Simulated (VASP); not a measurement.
Write the native input for VASP 6.6.1 that does the following.

| Item | Value |
| --- | --- |
| Task | relaxation of cell and atoms |
| Functional | rev-vdW-DF2 |
| Potentials or basis | VASP PAW PBE potentials, release 64 (Al, O) |
| Cutoff | 600 eV |
| k mesh | 7 × 7 × 7 |
| Occupations | fermi-dirac, width 0.05 eV |
| Spin | no spin polarisation |
| Further INCAR settings | ALGO = Fast; EDIFF = 1e-06; IBRION = 2; EDIFFG = -0.01; NSW = 40; ISIF = 3 |

The structure of Al2O3 lies in POSCAR:

```
Al2O3
1.0
    2.3988000139      1.3849478338      4.4627087000
   -2.3988000139      1.3849478338      4.4627087000
    0.0000000000     -2.7698956675      4.4627087000
Al O
4 6
Direct
    0.6931981500      0.6931981500      0.6931981500
    0.3068018500      0.3068018500      0.3068018500
    0.5000000000      0.5000000000      0.5000000000
    0.0000000000      0.0000000000      0.0000000000
    0.1079725200      0.3960377100      0.7203614700
    0.2796385300      0.8920274800      0.6039622900
    0.6039622900      0.2796385300      0.8920274800
    0.3960377100      0.7203614700      0.1079725200
    0.7203614700      0.1079725200      0.3960377100
    0.8920274800      0.6039622900      0.2796385300
```

Measurements of this composition are mostly on another form, of space group No. 167.

These files were run (other wordings do the same):

INCAR

```
SYSTEM = Al2O3
PREC = Accurate
ENCUT = 600
EDIFF = 1E-6
ISMEAR = -1
SIGMA = 0.05
LREAL = .False.
LASPH = .True.
NELM = 100
ALGO = Fast
ISIF = 3
LWAVE = .False.
LCHARG = .False.
GGA = MK
LUSE_VDW = .True.
AGGAC = 0.0
PARAM1 = 0.1234
PARAM2 = 0.711357
ZAB_VDW = -1.8867
IBRION = 2
NSW = 40
EDIFFG = -0.01
```

KPOINTS

```
regular mesh
0
Gamma
  7 7 7
  0 0 0
```

Potentials or basis: VASP PAW PBE potentials, release 64 (Al, O).

Command:

```sh
$ cat potpaw_PBE.64/Al/POTCAR potpaw_PBE.64/O/POTCAR > POTCAR
$ mpirun -np 1 vasp_std > vasp.out
```

It gave:

The relaxed volume is 9.07 Å³/atom and the relaxed cell is a = 5.282 Å, b = 5.282 Å, c = 5.282 Å, α = 54.46°, β = 54.46°, γ = 54.46°. The space group after relaxing (to 0.05 Å) is R-3 (No. 148), the energy gained by relaxing is 3.1 meV/atom and the ionic steps are 8. The pressure after relaxing is 0.0 GPa and the largest force after relaxing is 0.006 eV/Å. The band gap on the k mesh is 5.86 eV, indirect (least direct gap 5.87 eV).

Caveat: the PAW data sets were made with another functional, which shifts forces and pressure a little; an odd mesh through Γ misses points on the zone boundary, where band edges often lie.

It took 21 min on 1 thread of Intel(R) Xeon(R) 6975P-C (Granite Rapids), with other jobs on the host, peak memory 0.73 GiB.
